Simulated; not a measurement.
# K$_{2}$Se under pressure: fit and missing row

K$_{2}$Se, Fm-3m, a = 7.676 Å. The program: r2SCAN, PAW, 500 eV, Γ-centred 6×6×6 mesh on 3 atoms, Gaussian smearing 0.02 eV; no spin polarisation. Cell and atoms are relaxed at each pressure, and no other structure is tried, so the rows at high pressure may lie past a change of phase.

```
V (Å³/atom) P (GPa)
          ?    39.97
     24.398    20.03
     28.102     9.98
     31.291     5.02
     34.343     2.07
     37.690     0.04
     44.264    -1.96
```

Problem. Take V0 = 37.690 Å³/atom, count pressures from its P0 = 0.04 GPa, fit the third-order Birch–Murnaghan form to the other rows, and predict the missing volume.

Solution. With the Eulerian strain f = ½[(V0/V)^(2/3) − 1] and y = (P − P0)/[3f(1 + 2f)^(5/2)], the form is the line y = B0 + 1.5 B0 (B0′ − 4) f. Rows (f, y): 0.16817, 19.19; 0.10808, 18.80; 0.06603, 18.44; 0.03198, 18.12; -0.05082, 17.15. Means f = 0.06469, y = 18.340; Σ(Δf)² = 0.02701, ΣΔfΔy = 0.2527; the slope is their ratio. y = 17.73 + 9.358 f GPa, so B0 = 17.7 GPa and B0′ = 4 + 2 × (9.358)/(3 × 17.73) = 4.35. P = 39.97 GPa is met at f = 0.24515 (y = 20.024), so V = V0 (1 + 2f)^(−3/2) = 20.716 Å³/atom. The run gave 20.565 Å³/atom, so the fit is 0.151 Å³/atom too high, 0.64 % of the span of the series, against an rms of 0.035 Å³/atom on the fitted rows. The row lies outside the fitted range. The points of y bend away from a line: a fourth-order term fitted to them gives P = 40.04 GPa at this row's volume (the line 41.13, the run 39.97).

Run times: 13 of the runs behind this (inputs of 3 atoms) needed 4.8 to 25 s of wall time each (median 11 s), on one thread of Intel Xeon Platinum 8488C (Sapphire Rapids), where recorded. For example: r2SCAN cell relaxation, 10 s. Some hosts were shared, so the times are rough. The program was a development build.
